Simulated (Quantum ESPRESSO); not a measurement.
Crystal: NiO2.

```
CELL_PARAMETERS angstrom
2.43770 -1.40705 0.00000
2.43770 1.40705 0.00000
-1.60732 0.00000 4.52531
ATOMIC_POSITIONS crystal
Ni 0.00000 0.00000 0.00000
O 0.26200 0.26200 0.76900
O 0.73800 0.73800 0.23100
```

```yaml
Program: Quantum ESPRESSO 7.5
Task: single point
Functional: PBEsol
Potentials_or_basis: GBRV 1.5 PBEsol
Cutoff: 612 eV
Density_cutoff: 4898 eV
k_mesh: 11 × 11 × 6
Occupations: fermi-dirac, width 0.05 eV
Spin: collinear spin, ferromagnetic start
Starting_moments: "[1.0, 0.0, 0.0] μB"
```

On this cell: pressure -17.1 GPa; largest force 2.076 eV/Å; net moment 0.00 μB per cell; band gap on the k mesh 0.71 eV, indirect (least direct gap 0.85 eV).

The same run follows on a disturbed copy (atoms moved at random, drawn with an rms of 0.05 Å):

```
Ni O
1.0
     2.43770   -1.40705    0.00000
     2.43770    1.40705    0.00000
    -1.60732    0.00000    4.52531
Ni O
1 2
Direct
  0.01786 0.99624 0.00669
  0.26107 0.27106 0.77033
  0.74577 0.74526 0.24775
```

**Question.** What changes?

**Answer.** The energy moves by +59.0 meV/atom; pressure -20.2 GPa; largest force 2.677 eV/Å; net moment 0.00 μB per cell; band gap on the k mesh 0.63 eV, indirect (least direct gap 0.75 eV).

Forces in eV/Å, atoms in the order of the input:
```
Ni  -0.138  0.636  0.243
O   -0.149 -0.385  2.406
O    0.287 -0.252 -2.649
```

Stress tensor (GPa, compression positive):
```
-17.81   0.17   2.38
  0.17 -16.67   0.69
  2.38   0.69 -26.09
```

Caveats: an odd mesh through Γ misses points on the zone boundary, where band edges often lie; so large a pressure means that the cell lies far from this level's equilibrium, or that cutoff or potentials fall short (some runs); forces of over 1 eV/Å show positions far from the minimum, so gaps and moduli don't describe the material at rest (some runs).

Run times: of two timed runs behind this (PBEsol single point; inputs of 3 atoms), the shorter took 1.8 min of wall time and the longer 3.2 min, on 2 MPI ranks of Arm Neoverse V2. Launch command of the longer: `OMP_NUM_THREADS=1 mpirun -n 2 pw.x -nk 2 -in pw.in > pw.out`. The hosts were shared with other jobs.
